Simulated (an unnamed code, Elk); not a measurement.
# Ba2N: Kohn–Sham core eigenvalues

```xyz
3
Lattice="1.9954 1.1520 7.3597 -1.9954 1.1520 7.3597 0.0000 -2.3041 7.3597" Properties=species:S:1:pos:R:3 pbc="T T T"
Ba    0.0000    0.0000    5.8929
Ba    0.0000    0.0000   16.1861
N     0.0000    0.0000    0.0000
```

Atoms are numbered in the order listed.

The cell is COD entry 1535917, as deposited and not checked against the literature; nothing was relaxed.

Method: DFT, PBE, all-electron APW+lo, Dirac cores, scalar-relativistic bands in Elk 11.2.3 with local patches.

Settings: a Γ-centred 8×8×8 k mesh, Fermi–Dirac smearing of 0.0136 eV, R·Kmax = 8 on the mean sphere radius, lmax = 10, no spin polarisation; Elk's stock basis has no local orbital for empty d or f shells, so empty levels can lie too high; the unnamed code's LAPW agrees with Elk's plain run of this crystal in finding no gap (where the two part, Elk's levels and gaps are left out).

Levels are Kohn–Sham eigenvalues in eV below the Fermi level. Cores are solved by the Dirac equation on point nuclei, without Breit or QED terms; the bands are scalar-relativistic. These are initial-state values: measured binding energies are usually larger (except deep s levels of the heaviest atoms), while splittings and shifts carry over better.

N3 (sphere radius 1.80 bohr, 6.34 e inside): 1s 375.76

Question: List the core levels of Ba1.

Answer: 1s 37224.6, 2s 5876.7, 2p1/2 5535.1, 2p3/2 5153.4, 3s 1235.94, 3p1/2 1092.65, 3p3/2 1018.85, 3d3/2 767.58, 3d5/2 751.85, 4s 237.78, 4p1/2 185.70, 4p3/2 170.32.

Wall time of the runs with 3 atoms in the input: unnamed code, 89 s on one thread of Arm Neoverse V1. Some hosts were shared with other jobs. The unnamed code was a development build.
